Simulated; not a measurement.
CaMg$_{3}$: what symmetry allows forces and stress to be

```
Ca Mg
1.0
    -1.68388    5.51480    2.91722
     1.68388   -5.51480    2.91722
     1.68388    5.51480   -2.91722
Ca Mg
1 3
Direct
  0.66290 0.66290 0.00000
  0.19501 0.69501 0.50000
  0.75561 0.00056 0.75505
  0.24552 0.00056 0.24495
```

The calculation used an electronic-structure code, DFT PBE, scalar-relativistic, plane waves, PAW.

Plane waves to 420 eV, a k mesh through Γ of 14×14×14 on the computed 4-atom cell and Gaussian smearing (0.10 eV); no spin polarisation.

This distorted cell has space group Imm2, with 4 operations.

Without a calculation: in which directions can each atom feel a force?

A force must be left unchanged by every operation that keeps its atom in place, so it lies in the space that those operations leave fixed. Atoms that the group maps onto each other feel forces of one size.
| atom | site symmetry | operations at the site | equivalent to atom | allowed force (Cartesian) |
| --- | --- | --- | --- | --- |
| Ca1 | mm2 | 4 | 1 | along (0.00, 0.00, 1.00) |
| Mg2 | mm2 | 4 | 2 | along (0.00, 0.00, 1.00) |
| Mg3 | m.. | 2 | 3 | in the plane normal to (1.00, 0.00, 0.00) |
| Mg4 | m.. | 2 | 3 | in the plane normal to (1.00, 0.00, 0.00) |

That leaves 4 independent force components of 12, tied by 1 condition that the forces sum to zero, so 3 remain. A relaxation in this cell that keeps the symmetry moves the atoms in these directions alone.

And the stress tensor?

It must be invariant under the point group, which leaves 3 independent components: yz, xz, xy vanish.

Do the computed values obey this?

Yes. Forces (eV/Å):
```
Ca1  0.000  0.000  0.356
Mg2  0.000  0.000 -0.481
Mg3  0.000  0.095  0.062
Mg4  0.000 -0.095  0.062
```

Stress (GPa, compression positive, xx yy zz yz xz xy): 1.00 -0.47 0.75 0.00 0.00 0.00. The program imposes the same operations on density, forces and stress, so this confirms the analysis and is no independent test of the calculation.

Timing: the PBE single point behind this (4 atoms in its input) needed 51 s on one thread (processor not recorded). The program was a development build.
